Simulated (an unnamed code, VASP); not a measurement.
**Two plane-wave programs on Fe**

The input INCAR:

```
SYSTEM = Fe
  PREC = Accurate
  ENCUT = 520
  EDIFF = 1E-7
  ISMEAR = -1
  SIGMA = 0.05
  LREAL = .FALSE.
  LASPH = .TRUE.
  NELM = 100
  ALGO = Normal
  ISIF = 2
  LWAVE = .FALSE.
  LCHARG = .FALSE.
  ISPIN = 2
  MAGMOM = 3 3
  LORBIT = 11
  LMAXMIX = 4
  GGA = PE
  NBANDS = 19
```

KPOINTS

```
Automatic mesh
0
G
  12 11 6
  0 0 0
```

POSCAR

```
Fe
1.0
    2.4313698107      0.0000000000      0.0000000000
    1.2092116315      2.3742948270      0.0000000000
    0.0073057655     -0.0001620192      4.3013861668
Fe
2
Direct
    0.1369953700      0.2294846600      0.2499991000
    0.8630046300      0.7705153400      0.7500009000
```

File input.yaml:

```yaml
crystal:
  lattice:
    - [2.4313698107, 0.0, 0.0]
    - [1.2092116315, 2.374294827, 0.0]
    - [0.0073057655, -0.0001620192, 4.3013861668]
  atoms:
    - { symbol: Fe, position: [0.13699537, 0.22948466, 0.2499991], spin: 3.0 }
    - { symbol: Fe, position: [0.86300463, 0.77051534, 0.7500009], spin: 3.0 }
hamiltonian:
  xc: pbe
  pseudopotentials: { kind: paw }
magnetization:
  spin_polarized: true
kpoints:
  mp_grid: { grid: [12, 11, 6] }
scf:
  occupations: { method: fermi_dirac, width: 0.05 }
output:
  forces: true
  stress: true
  eigenvalues: true
```

Change from the starting cell: volume scaled by 1.02.

Alike in both runs: task single point; functional PBE; k mesh 12 × 11 × 6; occupations fermi-dirac, width 0.05 eV; collinear spin, ferromagnetic start.

|  | VASP | unnamed code |
| --- | --- | --- |
| version | VASP 6.6.1 | unnamed code |
| potentials or method | VASP PAW PBE potentials, release 64 (Fe) | unnamed-code PAW |
| plane-wave cutoff (eV) | 520 | 420 |
| valence electrons in the cell | 16 | 32 |

```tsv
	VASP	unnamed code	unnamed code less VASP
gap on the k mesh at the Fermi level (eV)	none	none	-
pressure (GPa)	-5.7	-5.6	+0.05
largest component of the traceless stress (GPa)	0.74	0.87	+0.121
rms of the force components (eV/Å)	0.038	0.039	+0.0012
net moment per atom (μB)	2.57	2.56	-0.008
size of the moment on the site where the two differ most (μB)	2.57	2.59	+0.018
```

Site moments also hang on the region over which each program counts them. Atom by atom the forces differ by 0.001 eV/Å (rms over components). A gap of «none» marks a metal or a gap that the smearing closes. The functional is the same, so the differences come from potentials, cutoffs and numerics. The two sets of potentials don't hold the same shells in valence.

Time and hardware:

|  | VASP | unnamed code |
| --- | --- | --- |
| wall time | not given | 60 s |
| run on | 1 core | 1 thread |
| processor | Intel Xeon Platinum 8559C (Emerald Rapids) | Arm Neoverse N1 |
| launch command | `mpirun -np 1 vasp_std > vasp.out` | `dft run input.yaml --threads 1 --pin off --max-ram 2560MiB --backend cpu --events-out ev --progress --plain --runs-dir out` |

Each time is that of a single run on a shared host, so it is rough. A time includes anything else that the run computed. The unnamed code was a development build.
